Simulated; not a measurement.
TiPd under changes of volume

One of the cells (16.079 Å³/atom); the others are scaled copies at fixed shape and fractional positions:

```
Pd Ti
1.0
     3.18000    0.00000    0.00000
     0.00000    3.18000    0.00000
     0.00000    0.00000    3.18000
Pd Ti
1 1
Direct
  0.00000 0.00000 0.00000
  0.50000 0.50000 0.50000
```

* Program: an electronic-structure code
* Functional: PBEsol
* Potentials or basis: built-in PAW
* Cutoff: 420 eV (not typed: the program's choice for these potentials)
* k mesh: 8 × 8 × 8
* Occupations: fermi-dirac, width 0.05 eV
* Spin: no spin polarisation

```tsv
volume (Å³/atom)	energy over the lowest point (meV/atom)	pressure (GPa)
15.114	2.38	3.1
15.436	0.00	-0.6
15.757	?	?
16.079	15.56	-6.8
16.400	32.04	-9.5
16.722	53.48	-11.8
17.043	79.33	-13.8
```

Q: What does the run at 15.757 Å³/atom give?

A: Energy over the lowest point 4.65 meV/atom; pressure -3.9 GPa.

Worked out: A Birch-Murnaghan fit of order 3 (a polynomial in V^(-2/3)) to the other rows has its minimum at 15.38 Å³/atom with B0 = V·E''(V) = 171 GPa and B' = 4.5. It gives 4.64 meV/atom at 15.757 Å³/atom, against the run's 4.65, and -dE/dV = -3.9 GPa, against -3.9.

Energies are extrapolated to zero smearing.

Caveats: the PAW data sets come from PBE, with cores solved anew for the run's functional, which leaves a small shift of forces and pressure.

Timing: 7 timed runs behind this (PBEsol single point; inputs of 2 atoms) took 3.1 to 4.8 s of wall time each (median 3.6 s), on 2 threads of Intel Xeon at 2.5 GHz (Skylake/Cascade Lake). Launch command: `dft run input.yaml --threads 2 --pin off --max-ram 5632MiB --backend cpu --events-out ev --progress --plain --runs-dir out`. The hosts were shared, and the program was a development build.
